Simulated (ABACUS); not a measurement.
## SrC2 under changes of volume

One of the cells (19.089 Å³/atom); the others are scaled copies at fixed shape and fractional positions:

```
Sr C
1.0
    -2.05715    2.05715    3.38300
     2.05715   -2.05715    3.38300
     2.05715    2.05715   -3.38300
Sr C
1 2
Direct
  0.00000 0.00000 0.00000
  0.58800 0.58800 0.00000
  0.41200 0.41200 0.00000
```

| Quantity | Value |
| --- | --- |
| Program | ABACUS 3.10.1 |
| Functional | PBE |
| Potentials or basis | PseudoDojo NC SR 0.4.1 PBE standard |
| Cutoff | 1116 eV |
| Density cutoff | 4463 eV |
| Basis | plane waves |
| k mesh | 9 × 9 × 9 |
| Occupations | fermi-dirac, width 0.05 eV |
| Spin | no spin polarisation |

```csv
volume (Å³/atom),energy over the lowest point (meV/atom),pressure (GPa),gap on the mesh (eV),largest force (eV/Å)
17.943,?,?,?,?
18.325,74.40,11.2,1.92,8.295
18.707,50.28,9.0,1.96,7.400
19.089,31.20,7.0,1.98,6.555
19.470,16.72,5.1,2.01,5.757
19.852,6.44,3.4,2.03,5.002
20.234,0.00,1.9,2.06,4.288
```

Question: What does the run at 17.943 Å³/atom give?

Answer: Energy over the lowest point 104.06 meV/atom; pressure 13.6 GPa; gap on the mesh 1.89 eV; largest force 9.243 eV/Å.

Worked out: A Birch-Murnaghan fit of order 3 (a polynomial in V^(-2/3)) to the other rows has its minimum at 20.76 Å³/atom, just outside them, with B0 = V·E''(V) = 72 GPa and B' = 3.7 at fixed shape and positions, which overstates the stiffness. It gives 104.01 meV/atom at 17.943 Å³/atom, against the run's 104.06, and -dE/dV = 13.6 GPa, against 13.6. A straight line through the other rows of the gap, of slope 1.36 eV per unit of ln V, extrapolates to 1.90 eV, against the run's 1.89.

Energies are extrapolated to zero smearing.

Caveats: an odd mesh through Γ misses points on the zone boundary, where band edges often lie; forces of over 1 eV/Å show positions far from the minimum, so gaps and moduli don't describe the material at rest. Spin-orbit coupling on Sr is left out.

Timing: 7 timed runs behind this (PBE equation of state; inputs of 3 atoms) took 13 to 17 s of wall time each (median 16 s), on 4 MPI ranks of AMD EPYC 9R14 (Zen 4). Launch command: `OMP_NUM_THREADS=1 mpirun -np 4 abacus > log`. The hosts were shared with other jobs.
